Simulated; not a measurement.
## Al$_{2}$O$_{3}$: the gap against volume

Al$_{2}$O$_{3}$, R3m, a = 3.035 Å, c = 17.505 Å. This isn't the usual stable structure of the compound. The program: PBE, PAW, 420 eV, Γ-centred 9×9×9 mesh on 5 atoms, Gaussian smearing 0.02 eV; no spin polarisation. Shape and atoms are relaxed at each volume; x = ln(V/V0) with V0 = 9.308 Å³/atom. The gap is read at the mesh points alone.

| x | gap y (eV) |
| --- | --- |
| -0.1278 | 5.109 |
| -0.0943 | 4.816 |
| -0.0619 | 4.534 |
| -0.0305 | 4.265 |
| 0.0000 | 4.008 |
| 0.0296 | 3.763 |
| 0.0583 | 3.527 |
| 0.0953 | ? |

Question: Fit a straight line to the other rows, give the volume deformation potential of the gap and its pressure coefficient, and predict the missing gap. B0 = 207.5 GPa.

Answer: Means x = -0.03237, y = 4.2889; Σ(Δx)² = 0.02693, ΣΔxΔy = -0.2290; the slope is their ratio. y = 4.0136 − 8.5027 x. The slope is the deformation potential a = dE_g/d ln V = -8.50 eV, and dE_g/dP = −a/B0 = 41.0 meV/GPa. At x = 0.0953 the fit asked for gives 3.203 eV. The run gave 3.230 eV, so the fit is 0.027 eV too low, 1.4 % of the span of the series, against an rms of 0.006 eV on the fitted rows. The row lies outside the fitted range. With a term in x² added, a fit to the same known rows predicts 3.228 eV, so most of the miss is curvature that the known rows already hold.

Both edges lie at Γ, which the mesh holds; being odd, it would miss a lower valley on the zone edge. Semilocal functionals give gaps under the measured ones; changes of the gap mostly carry over better.

Wall times with 5 atoms in the input, where recorded: PBE fixed-volume relaxation (7 runs), 29 to 50 s each on one thread (processor not recorded); PBE cell relaxation, 4 min on one thread of Arm Neoverse N1. Launch command of the longest: `dft run input.yaml --threads 1 --pin off --max-ram 2560MiB --backend cpu --events-out ev --progress --plain --runs-dir out`. Each time covers all that its run computed. Some hosts were shared, so the times are rough. The program was a development build.
